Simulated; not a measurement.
# SnSe: energies, forces and stress near the listed structure

A set of self-consistent runs on SnSe under moves of single atoms, further strains and shifts, other functionals, to map its energy surface near the listed cell.

Method: DFT PBE, scalar-relativistic, plane waves, PAW.

1 further run of the same task is left out (it didn't finish).

### 1 Starting point

It takes space group P4/nmm (No. 129, tetragonal). Conventional cell: a = 4.285 Å, b = 4.285 Å, c = 10.991 Å, α = 90.00°, β = 90.00°, γ = 90.00°. Around Sn (site symmetry 4mm) lie 5 Se at 2.68 to 3.03 Å. Se (site symmetry 4mm) is surrounded by 5 Sn at 2.68 to 3.03 Å.

Coordinates:

```xyz
4
Lattice="4.2853 0.0000 0.0000 0.0000 4.2853 0.0000 0.0000 0.0000 10.9907" Properties=species:S:1:pos:R:3 pbc="T T T"
Sn    2.1427    0.0000    4.0911
Sn    4.2853    2.1427    6.8996
Se    2.1427    0.0000    6.7707
Se    0.0000    2.1427    4.2200
```

The structure comes from the Materials Project (structure only).

### 2 A change within a subgroup

What differs from the listed cell: strain xx, yy, zz, yz, xz, xy = -0.1, +3.1, -7.5, +0.0, -4.8, +0.0 %; atoms moved by 0.03 Å root mean square, at most 0.04 Å.

The input, input.yaml:

```yaml
crystal:
  lattice:
    - [4.2811277982, 0.0, -0.2071098742]
    - [0.0, 4.4179583027, 0.0]
    - [-0.5311801506, 0.0, 10.1662803133]
  atoms:
    - { symbol: Sn, position: [0.5010786608, 0.0, 0.3738842125] }
    - { symbol: Sn, position: [-0.0044672815, 0.5, 0.6309670998] }
    - { symbol: Se, position: [0.5007144174, 0.0, 0.6130204744] }
    - { symbol: Se, position: [0.0026742033, 0.5, 0.3821282133] }
basis:
  ecutwfc: 420
kpoints:
  mp_grid: { grid: [6, 6, 4] }
hamiltonian:
  xc: pbe
scf:
  occupations: { method: gaussian, width: 0.02 }
output:
  forces: true
  stress: true
  eigenvalues: true
```

Launch:

```
dft run input.yaml --threads 1 --pin off --max-ram 1331MiB --backend cpu --events-out ev --progress --plain --runs-dir out
```

The program printed, shortened:

```text
Warning: RAYON_NUM_THREADS=1 ignored (pool sized by the plan → 1); use --threads N
[...]
Pseudopotentials: kind: paw
Pseudopotential: Sn, paw, valence charge 14, recommended cutoff 420 eV (normal), Sn.paw
Pseudopotential: Se, paw, valence charge 16, recommended cutoff 420 eV (normal), Se.paw
Functional definition: PBE
[...]
Crystal: 4 atoms, lattice volume = 191.797 Å³
Basis set: ecut = 420 eV, 3769 PW (Γ), exchange–correlation on 60×60×144 points (8 copies of the dense FFT grid, shifted against one another)
Bands: 36, of which v1, the nominal top of the filled ones, is band 30 counted from 1 (29 counted from 0)
Symmetry: 2 space group operations
Space group: Pm (ITA 6), of the structure as read, at distance tolerance 5.8e-5 Å
k-points: 56 of 144 (time reversal used)
[...]
SCF iter   1: F=—  HF=-22987.717090 eV  |F-HF|=—  |Δ(HF+E_count)|=         —  Δρ=1.20e-3  dr2=7.22e-3  ethr=1.77e-3  ⟨swp⟩=7.8  Hψ=8790  notcnv=0
[...]
SCF iter   8: F=-22987.716704 eV  HF=-22987.716704 eV  |F-HF|=5.79e-9  |Δ(HF+E_count)|=   7.25e-8  Δρ=2.16e-6  dr2=9.11e-9  ethr=1.67e-10  ⟨swp⟩=9.0  Hψ=7861  notcnv=0
[...]
SCF converged after 8 iterations
Free energy (F): -22987.716704 eV
[...]
E sigma→0 (E₀):  -22987.716704 eV
Fermi energy:    3.380416 eV
[...]
--- Forces (eV/Å), atoms counted from 1 ---
  atom   1  Sn     0.01072208    -0.00000000    -2.45932032
  atom   2  Sn     0.00125245     0.00000000     1.12790242
  atom   3  Se     0.25517809     0.00000000     2.53777551
  atom   4  Se    -0.26715133    -0.00000000    -1.20636597
[...]
--- Stress (GPa, compression-positive) ---
        0.361925      -0.000000       0.483181
       -0.000000      -0.040531       0.000000
        0.483181       0.000000       7.482139
  P = ⅓ Tr σ = 2.6012 GPa (26.012 kbar)
--- Band table (eV; the first three rows and the last of 56) ---
[...]
```

Run time: 23 s. Hardware: 1 thread of an x86-64 CPU, shared host; peak memory 0.64 GiB.

### 3 A distortion of lower symmetry

The change: strain xx, yy, zz, yz, xz, xy = -0.7, -1.7, -1.7, +0.0, -1.0, +0.0 %; atoms moved by 0.25 Å root mean square, at most 0.25 Å.

The input, input.yaml:

```yaml
crystal:
  lattice:
    - [4.2559729263, 0.0, -0.0428532742]
    - [0.0, 4.2131196521, 0.0]
    - [-0.1099069213, 0.0, 10.804949433]
  atoms:
    - { symbol: Sn, position: [0.507016434, -0.019121914, 0.393387196] }
    - { symbol: Sn, position: [-0.007016434, 0.480878086, 0.606612804] }
    - { symbol: Se, position: [0.4678503427, 0.019121914, 0.6336845855] }
    - { symbol: Se, position: [0.0321496573, 0.519121914, 0.3663154145] }
basis:
  ecutwfc: 420
kpoints:
  mp_grid: { grid: [6, 6, 4] }
hamiltonian:
  xc: pbe
scf:
  occupations: { method: gaussian, width: 0.02 }
output:
  forces: true
  stress: true
  eigenvalues: true
```

Launch:

```
dft run input.yaml --threads 1 --pin off --max-ram 1331MiB --backend cpu --events-out ev --progress --plain --runs-dir out
```

The program printed, shortened:

```text
Warning: RAYON_NUM_THREADS=1 ignored (pool sized by the plan → 1); use --threads N
[...]
[... 4 set-up lines as earlier in the session ...]
[...]
Crystal: 4 atoms, lattice volume = 193.723 Å³
Basis set: ecut = 420 eV, 3757 PW (Γ), exchange–correlation on 60×60×150 points (8 copies of the dense FFT grid, shifted against one another)
Bands: 36, of which v1, the nominal top of the filled ones, is band 30 counted from 1 (29 counted from 0)
[... 1 set-up line as earlier in the session ...]
Space group: P21 (ITA 4), of the structure as read, at distance tolerance 5.8e-5 Å
k-points: 56 of 144 (time reversal used)
[...]
SCF iter   1: F=—  HF=-22987.876324 eV  |F-HF|=—  |Δ(HF+E_count)|=         —  Δρ=1.41e-3  dr2=1.68e-2  ethr=1.77e-3  ⟨swp⟩=7.8  Hψ=8785  notcnv=0
[...]
SCF iter   7: F=-22987.870730 eV  HF=-22987.870730 eV  |F-HF|=1.42e-8  |Δ(HF+E_count)|=   1.27e-7  Δρ=2.64e-6  dr2=1.97e-8  ethr=1.67e-10  ⟨swp⟩=10.2  Hψ=9285  notcnv=0
[...]
SCF converged after 7 iterations
Free energy (F): -22987.870730 eV
[...]
E sigma→0 (E₀):  -22987.870730 eV
Fermi energy:    3.531168 eV
[...]
--- Forces (eV/Å), atoms counted from 1 ---
  atom   1  Sn     0.09966947     0.13986214    -1.08568235
  atom   2  Sn    -0.09966947     0.13986214     1.08568235
  atom   3  Se     0.36600556    -0.13985997     0.59512285
  atom   4  Se    -0.36600556    -0.13985997    -0.59512285
[...]
--- Stress (GPa, compression-positive) ---
        2.086315      -0.000000       0.663559
       -0.000000       2.526597      -0.000000
        0.663560      -0.000000       3.480738
  P = ⅓ Tr σ = 2.6979 GPa (26.979 kbar)
--- Band table (eV; the first three rows and the last of 56) ---
[...]
```

Run time: 21 s. Hardware: 1 thread of an x86-64 CPU, shared host; peak memory 0.63 GiB.

Sizes of the forces (eV/Å): Sn1 1.10, Sn2 1.10, Se3 0.71, Se4 0.71.

### 4 One atom moved

The change: atom 4 (Se) moved by 0.09 Å.

The input, input.yaml:

```yaml
crystal:
  lattice:
    - [4.2853274191, 0.0, 0.0]
    - [0.0, 4.2853274191, 0.0]
    - [0.0, 0.0, 10.99069213]
  atoms:
    - { symbol: Sn, position: [0.5, 0.0, 0.37222911] }
    - { symbol: Sn, position: [0.0, 0.5, 0.62777089] }
    - { symbol: Se, position: [0.5, 0.0, 0.61603949] }
    - { symbol: Se, position: [0.0160897857, 0.5047814316, 0.379038163] }
basis:
  ecutwfc: 420
kpoints:
  mp_grid: { grid: [6, 6, 4] }
hamiltonian:
  xc: pbe
scf:
  occupations: { method: gaussian, width: 0.02 }
output:
  forces: true
  stress: true
  eigenvalues: true
```

Launch:

```
dft run input.yaml --threads 1 --pin off --max-ram 1331MiB --backend cpu --events-out ev --progress --plain --runs-dir out
```

The program printed, shortened:

```text
Warning: RAYON_NUM_THREADS=1 ignored (pool sized by the plan → 1); use --threads N
[...]
[... 4 set-up lines as earlier in the session ...]
[...]
Crystal: 4 atoms, lattice volume = 201.833 Å³
Basis set: ecut = 420 eV, 3933 PW (Γ), exchange–correlation on 60×60×150 points (8 copies of the dense FFT grid, shifted against one another)
Bands: 36, of which v1, the nominal top of the filled ones, is band 30 counted from 1 (29 counted from 0)
Symmetry: 1 space group operations
Space group: P1 (ITA 1), of the structure as read, at distance tolerance 5.9e-5 Å
k-points: 76 of 144 (time reversal used)
[...]
SCF iter   1: F=—  HF=-22988.145094 eV  |F-HF|=—  |Δ(HF+E_count)|=         —  Δρ=1.06e-3  dr2=1.11e-2  ethr=1.77e-3  ⟨swp⟩=7.7  Hψ=11816  notcnv=0
[...]
SCF iter   7: F=-22988.142029 eV  HF=-22988.142029 eV  |F-HF|=4.15e-8  |Δ(HF+E_count)|=   2.72e-7  Δρ=5.40e-6  dr2=6.71e-8  ethr=1.67e-10  ⟨swp⟩=9.0  Hψ=12281  notcnv=0
[...]
SCF converged after 7 iterations
Free energy (F): -22988.142029 eV
[...]
E sigma→0 (E₀):  -22988.142029 eV
Fermi energy:    3.261751 eV
[...]
--- Forces (eV/Å), atoms counted from 1 ---
  atom   1  Sn     0.01033991     0.00362366    -0.19635880
  atom   2  Sn    -0.01918261    -0.00564002    -0.14976751
  atom   3  Se     0.09919977     0.02955953     0.29267266
  atom   4  Se    -0.09035581    -0.02754290     0.05343212
[...]
--- Stress (GPa, compression-positive) ---
        0.474022       0.014111       0.162900
        0.014111       0.468743       0.048674
        0.162901       0.048674       0.288983
  P = ⅓ Tr σ = 0.4106 GPa (4.106 kbar)
--- Band table (eV; the first three rows and the last of 76) ---
[...]
```

Run time: 30 s. Hardware: 1 thread of an x86-64 CPU, shared host; peak memory 0.73 GiB.

### 5 Another functional, on a distorted cell: PBEsol

What differs from the listed cell: strain xx, yy, zz, yz, xz, xy = +1.0, +1.0, +1.0, +0.0, +0.0, +0.0 %.

The input, input.yaml:

```yaml
crystal:
  lattice:
    - [4.3261665894, 0.0, 0.0]
    - [0.0, 4.3261665894, 0.0]
    - [0.0, 0.0, 11.095433426]
  atoms:
    - { symbol: Sn, position: [0.5, 0.0, 0.37222911] }
    - { symbol: Sn, position: [0.0, 0.5, 0.62777089] }
    - { symbol: Se, position: [0.5, 0.0, 0.61603949] }
    - { symbol: Se, position: [0.0, 0.5, 0.38396051] }
basis:
  ecutwfc: 420
kpoints:
  mp_grid: { grid: [6, 6, 4] }
hamiltonian:
  xc: pbesol
scf:
  occupations: { method: gaussian, width: 0.02 }
output:
  forces: true
  stress: true
  eigenvalues: true
  populations: true
```

Launch:

```
dft run input.yaml --threads 1 --pin off --max-ram 1331MiB --backend cpu --events-out ev --progress --plain --runs-dir out
```

The program printed, shortened:

```text
Warning: RAYON_NUM_THREADS=1 ignored (pool sized by the plan → 1); use --threads N
[...]
[... 3 set-up lines as earlier in the session ...]
Functional definition: PBEsol
[...]
Crystal: 4 atoms, lattice volume = 207.659 Å³
Basis set: ecut = 420 eV, 4053 PW (Γ), exchange–correlation on 60×60×150 points (8 copies of the dense FFT grid, shifted against one another)
Bands: 36, of which v1, the nominal top of the filled ones, is band 30 counted from 1 (29 counted from 0)
Symmetry: 16 space group operations
Space group: P4/nmm (ITA 129), of the structure as read, at distance tolerance 5.9e-5 Å
k-points: 30 of 144
[...]
SCF iter   1: F=—  HF=-22749.298317 eV  |F-HF|=—  |Δ(HF+E_count)|=         —  Δρ=1.90e-3  dr2=1.85e-2  ethr=1.77e-3  ⟨swp⟩=7.3  Hψ=4595  notcnv=0
[...]
SCF iter   7: F=-22749.292317 eV  HF=-22749.292317 eV  |F-HF|=1.09e-7  |Δ(HF+E_count)|=   6.06e-7  Δρ=5.62e-6  dr2=6.97e-8  ethr=1.67e-10  ⟨swp⟩=10.1  Hψ=5108  notcnv=0
[...]
SCF converged after 7 iterations
Free energy (F): -22749.292317 eV
[...]
E sigma→0 (E₀):  -22749.292317 eV
Fermi energy:    2.874697 eV
[...]
--- Forces (eV/Å), atoms counted from 1 ---
  atom   1  Sn     0.00000000     0.00000000     0.29352645
  atom   2  Sn     0.00000000     0.00000000    -0.29352645
  atom   3  Se     0.00000000     0.00000000    -0.07269915
  atom   4  Se    -0.00000000     0.00000000     0.07269915
[...]
--- Stress (GPa, compression-positive) ---
       -1.659593       0.000000       0.000000
        0.000000      -1.659593       0.000000
        0.000000       0.000000      -0.788274
  P = ⅓ Tr σ = -1.3692 GPa (-13.692 kbar)
--- Band table (eV; the first three rows and the last of 30) ---
[...]
--- Löwdin populations: 4 sites ---
  site symbol       q [e]
     0     Sn     13.6084
     1     Sn     13.6084
     2     Se     16.3253
     3     Se     16.3253
  spilling = 0.002209 (of n_electrons = 60.000000)
```

It took 12 s on 1 thread of an x86-64 CPU, shared host; peak memory 0.59 GiB.

By site:

| atom | Löwdin electrons |
| --- | --- |
| Sn1 | 13.61 |
| Sn2 | 13.61 |
| Se3 | 16.33 |
| Se4 | 16.33 |

### 6 A change within the space group

Against the listed cell: strain xx, yy, zz, yz, xz, xy = +1.2, +1.2, -0.3, +0.0, +0.0, +0.0 %; atoms moved by 0.03 Å root mean square, at most 0.04 Å.

The input, input.yaml:

```yaml
crystal:
  lattice:
    - [4.3387225987, 0.0, 0.0]
    - [0.0, 4.3387225987, 0.0]
    - [0.0, 0.0, 10.962775772]
  atoms:
    - { symbol: Sn, position: [0.5, 0.0, 0.3760711199] }
    - { symbol: Sn, position: [0.0, 0.5, 0.6239288801] }
    - { symbol: Se, position: [0.5, 0.0, 0.6164139237] }
    - { symbol: Se, position: [0.0, 0.5, 0.3835860763] }
basis:
  ecutwfc: 420
kpoints:
  mp_grid: { grid: [6, 6, 4] }
hamiltonian:
  xc: pbe
scf:
  occupations: { method: gaussian, width: 0.02 }
output:
  forces: true
  stress: true
  eigenvalues: true
  populations: true
```

Launch:

```
dft run input.yaml --threads 1 --pin off --max-ram 1331MiB --backend cpu --events-out ev --progress --plain --runs-dir out
```

The program printed, shortened:

```text
Warning: RAYON_NUM_THREADS=1 ignored (pool sized by the plan → 1); use --threads N
[...]
[... 4 set-up lines as earlier in the session ...]
[...]
Crystal: 4 atoms, lattice volume = 206.369 Å³
Basis set: ecut = 420 eV, 4021 PW (Γ), exchange–correlation on 60×60×150 points (8 copies of the dense FFT grid, shifted against one another)
Bands: 36, of which v1, the nominal top of the filled ones, is band 30 counted from 1 (29 counted from 0)
[... 2 set-up lines as earlier in the session ...]
k-points: 30 of 144
[...]
SCF iter   1: F=—  HF=-22988.124282 eV  |F-HF|=—  |Δ(HF+E_count)|=         —  Δρ=8.85e-4  dr2=6.51e-3  ethr=1.77e-3  ⟨swp⟩=7.3  Hψ=4611  notcnv=0  defer=1
[...]
SCF iter   7: F=-22988.122749 eV  HF=-22988.122749 eV  |F-HF|=1.30e-9  |Δ(HF+E_count)|=   4.11e-8  Δρ=2.12e-6  dr2=1.49e-8  ethr=1.67e-10  ⟨swp⟩=9.9  Hψ=5112  notcnv=0
[...]
SCF converged after 7 iterations
Free energy (F): -22988.122749 eV
[...]
E sigma→0 (E₀):  -22988.122749 eV
Fermi energy:    3.006826 eV
[...]
--- Forces (eV/Å), atoms counted from 1 ---
  atom   1  Sn     0.00000000     0.00000000    -0.38209652
  atom   2  Sn     0.00000000     0.00000000     0.38209652
  atom   3  Se     0.00000000     0.00000000     0.46466449
  atom   4  Se     0.00000000     0.00000000    -0.46466449
[...]
--- Stress (GPa, compression-positive) ---
       -0.158639       0.000000       0.000000
        0.000000      -0.158639       0.000000
        0.000000       0.000000       1.724539
  P = ⅓ Tr σ = 0.4691 GPa (4.691 kbar)
--- Band table (eV; the first three rows and the last of 30) ---
[...]
--- Löwdin populations: 4 sites ---
  site symbol       q [e]
     0     Sn     13.5953
     1     Sn     13.5953
     2     Se     16.3358
     3     Se     16.3358
  spilling = 0.002296 (of n_electrons = 60.000000)
```

Run time: 11 s. Hardware: 1 thread of an x86-64 CPU, shared host; peak memory 0.59 GiB.

By site:

| atom | Löwdin electrons |
| --- | --- |
| Sn1 | 13.60 |
| Sn2 | 13.60 |
| Se3 | 16.34 |
| Se4 | 16.34 |

### 7 Another functional, on a distorted cell: PBEsol

Against the listed cell: strain xx, yy, zz, yz, xz, xy = +2.4, +2.4, +2.4, +0.0, +0.0, +0.0 %.

The input, input.yaml:

```yaml
crystal:
  lattice:
    - [4.3869325322, 0.0, 0.0]
    - [0.0, 4.3869325322, 0.0]
    - [0.0, 0.0, 11.2512814404]
  atoms:
    - { symbol: Sn, position: [0.5, 0.0, 0.37222911] }
    - { symbol: Sn, position: [0.0, 0.5, 0.62777089] }
    - { symbol: Se, position: [0.5, 0.0, 0.61603949] }
    - { symbol: Se, position: [0.0, 0.5, 0.38396051] }
basis:
  ecutwfc: 420
kpoints:
  mp_grid: { grid: [6, 6, 4] }
hamiltonian:
  xc: pbesol
scf:
  occupations: { method: gaussian, width: 0.02 }
output:
  forces: true
  stress: true
  eigenvalues: true
```

Launch:

```
dft run input.yaml --threads 1 --pin off --max-ram 1331MiB --backend cpu --events-out ev --progress --plain --runs-dir out
```

The program printed, shortened:

```text
Warning: RAYON_NUM_THREADS=1 ignored (pool sized by the plan → 1); use --threads N
[...]
[... 4 set-up lines as earlier in the session ...]
[...]
Crystal: 4 atoms, lattice volume = 216.533 Å³
Basis set: ecut = 420 eV, 4237 PW (Γ), exchange–correlation on 60×60×160 points (8 copies of the dense FFT grid, shifted against one another)
Bands: 36, of which v1, the nominal top of the filled ones, is band 30 counted from 1 (29 counted from 0)
[... 1 set-up line as earlier in the session ...]
Space group: P4/nmm (ITA 129), of the structure as read, at distance tolerance 6.0e-5 Å
k-points: 30 of 144
[...]
SCF iter   1: F=—  HF=-22749.197653 eV  |F-HF|=—  |Δ(HF+E_count)|=         —  Δρ=1.84e-3  dr2=1.80e-2  ethr=1.77e-3  ⟨swp⟩=7.3  Hψ=4595  notcnv=0
[...]
SCF iter   7: F=-22749.192057 eV  HF=-22749.192057 eV  |F-HF|=1.11e-7  |Δ(HF+E_count)|=   6.95e-7  Δρ=5.20e-6  dr2=5.68e-8  ethr=1.67e-10  ⟨swp⟩=10.1  Hψ=5113  notcnv=0
[...]
SCF converged after 7 iterations
Free energy (F): -22749.192057 eV
[...]
E sigma→0 (E₀):  -22749.192057 eV
Fermi energy:    2.524250 eV
[...]
--- Forces (eV/Å), atoms counted from 1 ---
  atom   1  Sn    -0.00000000     0.00000000     0.53805703
  atom   2  Sn     0.00000000     0.00000000    -0.53805703
  atom   3  Se    -0.00000000     0.00000000    -0.26826785
  atom   4  Se     0.00000000     0.00000000     0.26826785
[...]
--- Stress (GPa, compression-positive) ---
       -2.493781      -0.000000      -0.000000
       -0.000000      -2.493781      -0.000000
       -0.000000      -0.000000      -1.664493
  P = ⅓ Tr σ = -2.2174 GPa (-22.174 kbar)
--- Band table (eV; the first three rows and the last of 30) ---
[...]
```

It took 13 s on 1 thread of an x86-64 CPU, shared host; peak memory 0.61 GiB.

### 8 Results

```
step                                             case  energy (meV/atom)  pressure (GPa)  largest force (eV/Å)  gap on the mesh (eV)
   2                       a change within a subgroup               +0.0             2.6                  2.55                  1.16
   3                   a distortion of lower symmetry              -38.5             2.7                  1.10                  1.01
   4                                   one atom moved             -106.3             0.4                  0.31                  1.52
   5  another functional, on a distorted cell: PBEsol                n/a            -1.4                  0.29                  1.50
   6                  a change within the space group             -101.5             0.5                  0.46                  1.48
   7  another functional, on a distorted cell: PBEsol                n/a            -2.2                  0.54                  1.53
```

Energies are counted from step 2, with the smearing taken to zero. Other atoms or functionals have another zero of energy (n/a). 

What this shows: Among the distorted cells of the listed formula and level the largest force, 2.55 eV/Å, acts on Se3 in step 2. Among the distorted cells of the listed formula and level the gap runs from 1.01 eV to 1.52 eV.

These are semilocal Kohn-Sham gaps, which aren't the measured quantity. Such gaps usually fall short of the measured ones.
